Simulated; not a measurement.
The system is LiPt2.

```
CELL_PARAMETERS angstrom
0.00000 3.80000 3.80000
3.80000 0.00000 3.80000
3.80000 3.80000 0.00000
ATOMIC_POSITIONS crystal
Pt 0.12500 0.62500 0.12500
Pt 0.12500 0.12500 0.62500
Pt 0.62500 0.12500 0.12500
Pt 0.12500 0.12500 0.12500
Li 0.75000 0.75000 0.75000
Li 0.50000 0.50000 0.50000
```

```yaml
Program: an electronic-structure code
Task: single point
Functional: PBE
Potentials_or_basis: built-in PAW
Cutoff: "420 eV (not typed: the program's choice for these potentials)"
k_mesh: 6 × 6 × 6
Occupations: fermi-dirac, width 0.05 eV
Spin: no spin polarisation
```

On this cell: pressure -7.4 GPa; largest force zero by symmetry; band gap on the k mesh none (metal or under the smearing width).

The same run follows on a disturbed copy (atoms moved at random, drawn with an rms of 0.05 Å):

```
CELL_PARAMETERS angstrom
0.00000 3.80000 3.80000
3.80000 0.00000 3.80000
3.80000 3.80000 0.00000
ATOMIC_POSITIONS crystal
Pt 0.12554 0.62390 0.12429
Pt 0.12688 0.12662 0.62016
Pt 0.61876 0.13592 0.12480
Pt 0.12557 0.13394 0.11710
Li 0.74532 0.75219 0.75271
Li 0.51167 0.49417 0.50606
```

Task: What changes?

Result: The energy (extrapolated to zero smearing) moves by +4.5 meV/atom; pressure -7.2 GPa; largest force 0.769 eV/Å; band gap on the k mesh none (metal or under the smearing width).

Forces in eV/Å, atoms in the order of the input:
```
Pt   0.504 -0.454  0.363
Pt   0.236  0.161 -0.315
Pt  -0.530  0.413  0.271
Pt  -0.210 -0.099 -0.335
Li  -0.007  0.026  0.023
Li   0.007 -0.047 -0.007
```

Stress tensor (GPa, compression positive):
```
-7.22 -0.06  0.09
-0.06 -7.24 -0.03
 0.09 -0.03 -7.29
```

Of two timed runs behind this (PBE single point; inputs of 6 atoms), the shorter took 1.6 s of wall time and the longer 6.5 s, on 2 threads of AMD EPYC 9B45 (Zen 5). Launch command: `dft run input.yaml --threads 2 --pin off --max-ram 5120MiB --backend cpu --events-out ev --progress --plain --runs-dir out`. The hosts were shared with other jobs. The program was a development build.
